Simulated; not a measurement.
Calculation log, HgS (P3_221) (phonons)

Method: LDA, PAW on the program's default frozen-core files (fitted under PBE), scalar-relativistic.

The cell comes from a PAW relaxation under the same functional.

Command line:

```sh
dft run input.yaml --threads 2 --pin off --max-ram 6144MiB --backend cpu --events-out ev --progress --plain --runs-dir out
```

Input:

```yaml
crystal:
  lattice:
    - [4.03606380783, 0.0, 0.0]
    - [-2.01803190391, 3.49533378888, 0.0]
    - [0.0, 0.0, 9.28395126274]
  atoms:
    - { symbol: Hg, position: [0.688528522776, 0.0, 0.666666666667] }
    - { symbol: Hg, position: [0.0, 0.688528522776, 0.333333333333] }
    - { symbol: Hg, position: [0.311471477224, 0.311471477224, 0.0] }
    - { symbol: S, position: [0.517364289412, 0.0, 0.166666666667] }
    - { symbol: S, position: [0.0, 0.517364289412, 0.833333333333] }
    - { symbol: S, position: [0.482635710588, 0.482635710588, 0.5] }
kpoints:
  mp_grid: { grid: [6, 6, 2] }
scf:
  occupations: { method: fixed }
hamiltonian:
  xc: lda
  pseudopotentials: { kind: paw }
phonons:
  supercell: [1, 1, 1]
```

Output (shortened where marked):

```
Warning: RAYON_NUM_THREADS=2 ignored (pool sized by the plan → 2); use --threads N
Engine: dft, aarch64-unknown-linux-gnu
Pseudopotentials: kind: paw
Pseudopotential: Hg, paw, valence charge 20, recommended cutoff 420 eV (normal), Hg.paw
Pseudopotential: S, paw, valence charge 6, recommended cutoff 420 eV (normal), S.paw
Functional definition: SPW92
  exchange = slater_x
  correlation = pw_c
Crystal: 6 atoms, lattice volume = 130.972 Å³
Basis set: ecut = 420 eV, 2575 PW (Γ)
Bands: 47, of which v1, the nominal top of the filled ones, is band 39 counted from 1 (38 counted from 0)
Symmetry: 6 space group operations
k-points: 14 of 72 (time reversal used)
Non-local potential: Hg, projectors of the file, l = 0: 3, l = 1: 2, l = 2: 2, l = 3: 1
Non-local potential: S, projectors of the file, l = 0: 2, l = 1: 2, l = 2: 2
PAW form: soft (Blöchl's): semilocal exchange-correlation on the pseudo side does not see the compensation charge
PAW frozen core: Hg, regenerated for the run's functional, and the local potential with it (the file was generated under x = pbe(κ = 0.804, μ = 0.2195149727645171), c = pbe(β = 0.06672455060314922))
PAW frozen core: S, regenerated for the run's functional, and the local potential with it (the file was generated under x = pbe(κ = 0.804, μ = 0.2195149727645171), c = pbe(β = 0.06672455060314922))
PAW one-centre angular grid: Hg, 590 points (default); XC on 64 Gauss nodes
PAW one-centre angular grid: S, 110 points (default); XC on 64 Gauss nodes
Initial density: superposition of atomic densities (neutral atoms: chi_scale 0, normalization atom), corrected by the library's trained network
Initial wavefunctions: pseudopotential atomic-orbital guess
Functional: x = slater, c = lda
SCF iter   1: F=—  HF=-43176.887745 eV  |F-HF|=—  |Δ(HF+E_count)|=         —  Δρ=5.82e-3  dr2=4.06e-2  ethr=1.77e-3  ⟨swp⟩=5.2  Hψ=2244  notcnv=0  defer=81
preconditioner: auto → Resta (q_TF=auto, 2.503 Å⁻¹)  ε∞=6.3  [insulator: Δε(μ)=0.981 eV  Ē_g=10.340 eV  n_scr=36 (ndim 8)  ℏωp=23.8 eV  f_vac=0.010  ε∞_Penn≈6.3]
SCF iter   2: F=—  HF=-43176.880218 eV  |F-HF|=—  |Δ(HF+E_count)|=   7.53e-3  Δρ=3.11e-3  dr2=1.11e-2  ethr=5.21e-5  ⟨swp⟩=2.4  Hψ=979  notcnv=0  defer=81
SCF iter   3: F=—  HF=-43176.876675 eV  |F-HF|=—  |Δ(HF+E_count)|=   3.54e-3  Δρ=4.28e-4  dr2=2.56e-4  ethr=1.43e-5  ⟨swp⟩=2.0  Hψ=761  notcnv=0  defer=81
SCF iter   4: F=—  HF=-43176.876627 eV  |F-HF|=—  |Δ(HF+E_count)|=   4.71e-5  Δρ=1.24e-4  dr2=2.60e-5  ethr=3.29e-7  ⟨swp⟩=2.0  Hψ=963  notcnv=0  defer=71
SCF iter   5: F=—  HF=-43176.876619 eV  |F-HF|=—  |Δ(HF+E_count)|=   8.01e-6  Δρ=4.14e-5  dr2=2.63e-6  ethr=3.33e-8  ⟨swp⟩=2.0  Hψ=957  notcnv=0  defer=45
SCF iter   6: F=—  HF=-43176.876652 eV  |F-HF|=—  |Δ(HF+E_count)|=   3.23e-5  Δρ=1.13e-5  dr2=1.58e-7  ethr=3.37e-9  ⟨swp⟩=2.1  Hψ=994  notcnv=0  defer=43
SCF iter   7: F=—  HF=-43176.876652 eV  |F-HF|=—  |Δ(HF+E_count)|=   1.66e-8  Δρ=2.03e-6  dr2=5.11e-9  ethr=2.03e-10  ⟨swp⟩=2.7  Hψ=1221  notcnv=0  defer=43
SCF iter   8: F=—  HF=-43176.876652 eV  |F-HF|=—  |Δ(HF+E_count)|=  4.73e-10  Δρ=3.08e-7  dr2=1.42e-10  ethr=6.56e-12  ⟨swp⟩=2.2  Hψ=853  notcnv=0  defer=43
[... 41 lines left out ...]
SCF iter   7: F=-43176.876625 eV  HF=-43176.876625 eV  |F-HF|=7.28e-12  |Δ(HF+E_count)|=    0.00e0  Δρ=2.92e-8  dr2=1.69e-12  ethr=1.00e-12  ⟨swp⟩=5.0  Hψ=7179  notcnv=0
SCF 5 converged in 7 iterations: F = -43176.876625 eV  dr2 = 1.69e-12
iter 1 solved again at ethr=5.54e-9 eV; its pass at ethr=3.10e-3 eV (dr2=4.32e-6 eV) is discarded
SCF iter   1: F=—  HF=-43176.876643 eV  |F-HF|=—  |Δ(HF+E_count)|=         —  Δρ=7.15e-5  dr2=4.15e-6  ethr=5.54e-9  ⟨swp⟩=3.0  Hψ=7086  notcnv=0  defer=155
preconditioner: auto → Resta (q_TF=auto, 2.503 Å⁻¹)  ε∞=6.3  [insulator: Δε(μ)=1.006 eV  Ē_g=10.355 eV  n_scr=36 (ndim 8)  ℏωp=23.8 eV  f_vac=0.006  ε∞_Penn≈6.3]
SCF iter   2: F=—  HF=-43176.876642 eV  |F-HF|=—  |Δ(HF+E_count)|=   9.18e-7  Δρ=3.80e-5  dr2=1.09e-6  ethr=5.32e-9  ⟨swp⟩=2.1  Hψ=2534  notcnv=0  defer=155
SCF iter   3: F=—  HF=-43176.876642 eV  |F-HF|=—  |Δ(HF+E_count)|=   2.66e-7  Δρ=5.65e-6  dr2=3.90e-8  ethr=1.40e-9  ⟨swp⟩=2.0  Hψ=2792  notcnv=0  defer=155
SCF iter   4: F=—  HF=-43176.876642 eV  |F-HF|=—  |Δ(HF+E_count)|=   6.37e-9  Δρ=1.45e-6  dr2=3.33e-9  ethr=5.00e-11  ⟨swp⟩=2.1  Hψ=2907  notcnv=0  defer=155
SCF iter   5: F=—  HF=-43176.876642 eV  |F-HF|=—  |Δ(HF+E_count)|=  1.96e-10  Δρ=3.75e-7  dr2=2.34e-10  ethr=4.27e-12  ⟨swp⟩=2.1  Hψ=2075  notcnv=0  defer=155
SCF iter   6: F=—  HF=-43176.876642 eV  |F-HF|=—  |Δ(HF+E_count)|=  2.18e-11  Δρ=1.16e-7  dr2=3.28e-11  ethr=1.00e-12  ⟨swp⟩=1.7  Hψ=1824  notcnv=0  defer=155
SCF iter   7: F=-43176.876642 eV  HF=-43176.876642 eV  |F-HF|=0.00e0  |Δ(HF+E_count)|=  7.28e-12  Δρ=3.61e-8  dr2=2.29e-12  ethr=1.00e-12  ⟨swp⟩=5.0  Hψ=7574  notcnv=0
SCF 6 converged in 7 iterations: F = -43176.876642 eV  dr2 = 2.29e-12
  greatest PAW one-centre occupation: 1.000 electrons in one spin orbital (limit 2), on the Hg atom at site 1 (counted from 0), in its partial waves of l = 0
iter 1 solved again at ethr=1.00e-12 eV; its pass at ethr=3.10e-3 eV (dr2=4.57e-10 eV) is discarded
SCF iter   1: F=—  HF=-43176.876628 eV  |F-HF|=—  |Δ(HF+E_count)|=         —  Δρ=7.31e-7  dr2=3.25e-10  ethr=1.00e-12  ⟨swp⟩=3.0  Hψ=7384  notcnv=0  defer=128
preconditioner: auto → Resta (q_TF=auto, 2.503 Å⁻¹)  ε∞=6.3  [insulator: Δε(μ)=1.003 eV  Ē_g=10.352 eV  n_scr=36 (ndim 8)  ℏωp=23.8 eV  f_vac=0.006  ε∞_Penn≈6.3]
SCF iter   2: F=—  HF=-43176.876628 eV  |F-HF|=—  |Δ(HF+E_count)|=  5.82e-11  Δρ=3.86e-7  dr2=8.42e-11  ethr=1.00e-12  ⟨swp⟩=1.0  Hψ=1752  notcnv=0  defer=128
SCF iter   3: F=-43176.876628 eV  HF=-43176.876628 eV  |F-HF|=1.46e-11  |Δ(HF+E_count)|=  7.28e-12  Δρ=5.00e-8  dr2=3.07e-12  ethr=1.00e-12  ⟨swp⟩=4.4  Hψ=7887  notcnv=0
SCF 7 converged in 3 iterations: F = -43176.876628 eV  dr2 = 3.07e-12
SCF converged after 9 iterations
Free energy (F): -43176.876652 eV
Harris-Foulkes:  -43176.876652 eV  (|F-HF|=1.46e-11)
Internal energy: -43176.876652 eV  (E = F + TS)
E sigma→0 (E₀):  -43176.876652 eV
Fermi energy:    9.925334 eV
--- Per-component energies (eV) ---
  E_band       = -1360.909399
  E_kinetic    = 2132.542160
  E_local      = -9354.963920  (includes V_loc(G=0)·N_el)
  E_nonlocal   = 330.775208
  E_hartree    = 3967.999123
  E_xc         = -945.099103
  E_vxc        = -1048.521716  (∫ρ·V_xc dr)
  E_paw        = -30670.831834  (= ΣΔE_a)
  E_vpaw       = -1356.741941  (= ΣTr[D̂ρ^β])
  E_aug_tail   = 0.002504  (compensation charges beyond the density's cutoff)
  E_ewald      = -8639.488660
  E_core_change = 2.187871  (= ΣΔE_core)
  E_smearing   = -0.000000  (= −TS)
  E_closure    = -0.000000  (closes the sum)
  Σ components = -43176.876652   (vs F -43176.876652, Δ=0.00e0)
--- Forces (eV/Å), atoms counted from 1 ---
  atom   1  Hg     0.00551967    -0.00000000    -0.00000000
  atom   2  Hg    -0.00275983     0.00478017     0.00000000
  atom   3  Hg    -0.00275983    -0.00478017     0.00000000
  atom   4  S     -0.00387954     0.00000000     0.00000000
  atom   5  S      0.00193977    -0.00335978    -0.00000000
  atom   6  S      0.00193977     0.00335978     0.00000000
  max |Σ_I F_I| component: 6.98e-17 eV/Å
--- Phonons: 6 displaced members + reference (amplitude 0.0025 Å, Σ member SCF iterations 34) ---
  symmetry images taken by strict's conditions (phonons.symmetry_images: auto; settled by no image being taken that strict refuses)
  ASR residual: 3.440e-4 → 0.000e0 eV/Å²; symmetrization residual: 7.414e-5 eV/Å²
  largest component of a force at the reference: 5.5e-3 eV/Å
  ASR residual per site (eV/Å²): 8.78e-5 7.60e-5 7.60e-5 3.44e-4 3.44e-4 3.44e-4
  Γ frequencies (cm⁻¹): 0.00 0.00 0.00 32.62 40.58 42.84 42.84 84.28 84.28 121.70 121.70 123.45 233.96 261.89 261.89 321.80 321.80 325.54
  density of states and harmonic sums: on the 18×18×7 q-mesh, interpolated from the force constants of a 1×1×1 supercell (no non-analytic term)
  largest difference from the sums on the solved wave vectors: F 4.07e-1 eV, S 5.12e-4 and C_V 1.06e-4 eV/K
```

Self-consistency was reached.

### Zone-centre phonons

Harmonic phonons of a crystal by Kohn-Sham DFT at the given cell, standard atomic masses, acoustic sum rule imposed; negative wavenumbers are unstable modes; optical zone-centre levels upwards with Mulliken labels, activity, and the element with most of the kinetic energy.

```json
{"Point group": "32"}
```

```
number  phonon wavenumber (cm⁻¹)  label  infrared  raman  lead element
     1                      32.6     A2       yes     no            Hg
     2                      40.6     A1        no    yes            Hg
     3                      42.8      E       yes    yes            Hg
     4                      84.3      E       yes    yes            Hg
     5                     121.7      E       yes    yes             S
     6                     123.4     A2       yes     no             S
     7                       234     A1        no    yes             S
     8                     261.9      E       yes    yes             S
     9                     321.8      E       yes    yes             S
    10                     325.5     A2       yes     no             S
```

Limits of these numbers: frozen-core PAW files fitted under PBE, their cores solved anew for the functional of the run; no spin-orbit coupling on heavy atoms; zone-boundary modes aren't tested; no LO-TO term at the zone centre.

Time and hardware: 44 s on 2 threads of Arm Neoverse V2 (shared host), peak memory 0.46 GiB.
